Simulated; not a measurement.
**Cu₃B₅Pt₉: Coordination and ¹¹B quadrupole coupling**

Cell: a computed structure from the Materials Project (it need not be an observed phase), taken as it stands.

```yaml
crystal:
  lattice:
    - [9.04621, 0.00000, 0.00000]
    - [-4.52310, 7.83424, 0.00000]
    - [0.00000, 0.00000, 2.96035]
  atoms:
    - { symbol: Cu, position: [0.45779, 0.00000, 0.00000] }
    - { symbol: Cu, position: [0.00000, 0.45779, 0.00000] }
    - { symbol: Cu, position: [0.54221, 0.54221, 0.00000] }
    - { symbol: B, position: [0.81128, 0.00000, 0.50000] }
    - { symbol: B, position: [0.00000, 0.81128, 0.50000] }
    - { symbol: B, position: [0.18872, 0.18872, 0.50000] }
    - { symbol: B, position: [0.66667, 0.33333, 0.00000] }
    - { symbol: B, position: [0.33333, 0.66667, 0.00000] }
    - { symbol: Pt, position: [0.80391, 0.53822, 0.50000] }
    - { symbol: Pt, position: [0.46178, 0.26569, 0.50000] }
    - { symbol: Pt, position: [0.73431, 0.19609, 0.50000] }
    - { symbol: Pt, position: [0.26569, 0.46178, 0.50000] }
    - { symbol: Pt, position: [0.19609, 0.73431, 0.50000] }
    - { symbol: Pt, position: [0.53822, 0.80391, 0.50000] }
    - { symbol: Pt, position: [0.17700, 0.00000, 0.00000] }
    - { symbol: Pt, position: [0.00000, 0.17700, 0.00000] }
    - { symbol: Pt, position: [0.82300, 0.82300, 0.00000] }
```

Atom numbers follow the list; atoms alike are taken as one site, whose name carries the number of the first.

Method: Kohn–Sham DFT, PBE, plane waves and PAW, scalar-relativistic, 420 eV cutoff, Γ-centred 4×4×10 k-points, Fermi–Dirac smearing 0.05 eV.

Q(¹¹B) = 40.59 mb.

Question: Order the B environments from the weakest to the strongest quadrupole coupling.
A. B7: 6 Pt at 2.21 Å, 3 Cu at 2.64 Å
B. B4: 6 Pt at 2.21–2.22 Å

Answer: B (0.597 MHz, η = 0.13), A (0.718 MHz, η = 0.00).

An axis of threefold or higher order runs through B7, so V_zz lies along it and η is zero.

With no gap above 0.1 eV, as in a metal, the gradients converge slowly in k; expect changes of a tenth or more on a denser mesh. Without spin–orbit coupling the gradients at and beside Pt can be off by some per cent, at some sites by more.

A run of the calculation behind this (17 atoms in its input) needed 2.2 min (wall time) on one thread of Arm Neoverse V1. The command was `dft run input.yaml --threads 1 --pin off --max-ram 2560MiB --backend cpu --events-out ev --progress --plain --runs-dir out`. The host was shared, and the program was a development build.
